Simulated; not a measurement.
The calculation used DFT PBE, scalar-relativistic, plane waves, PAW, and for the lanthanide a 4f-in-core norm-conserving potential. Cutoff 690 eV, Γ-centred meshes of about 0.25 Å⁻¹ or finer for metals and 0.3 Å⁻¹ for insulators (2π included), Gaussian smearing. No spin polarisation.

A is a structure of TbZn on record, a cell as deposited in COD. B is the lowest cell that a search over 25 trial structures found without seeing A, relaxed at this level.

A.

```
Tb Zn
1.0
     3.56600    0.00000    0.00000
     0.00000    3.56600    0.00000
     0.00000    0.00000    3.56600
Tb Zn
1 1
Cartesian
  0.0000 0.0000 0.0000
  1.7830 1.7830 1.7830
```

B.

```
Tb Zn
1.0
     3.57205    0.00000    0.00000
     0.00000    3.57205    0.00000
     0.00000    0.00000    3.57205
Tb Zn
1 1
Direct
  0.50000 0.50000 0.50000
  0.00000 0.00000 0.00000
```

Question: Relax A in the same way. Is it the structure of B, and which is lower?

Answer: A relaxes into the same structure; its volume changes by 0.5 % to 22.79 Å³/atom. The two are level, and the search found it.

Some structure types and database cells were kept out of the candidates from the start, so a known form may be missing.

The lanthanide is trivalent by construction, without f bands, f moments or other valences.

Time and hardware: 3 of the runs behind this (PBE cell relaxation; inputs of 2 atoms) took 80 to 86 s of wall time each, on one thread of Intel Xeon at 2.5 GHz (Skylake/Cascade Lake). Launch command: `dft run input.yaml --threads 1 --pin off --max-ram 2816MiB --backend cpu --events-out ev --progress --plain --runs-dir out`. The hosts were shared, and the program was a development build.
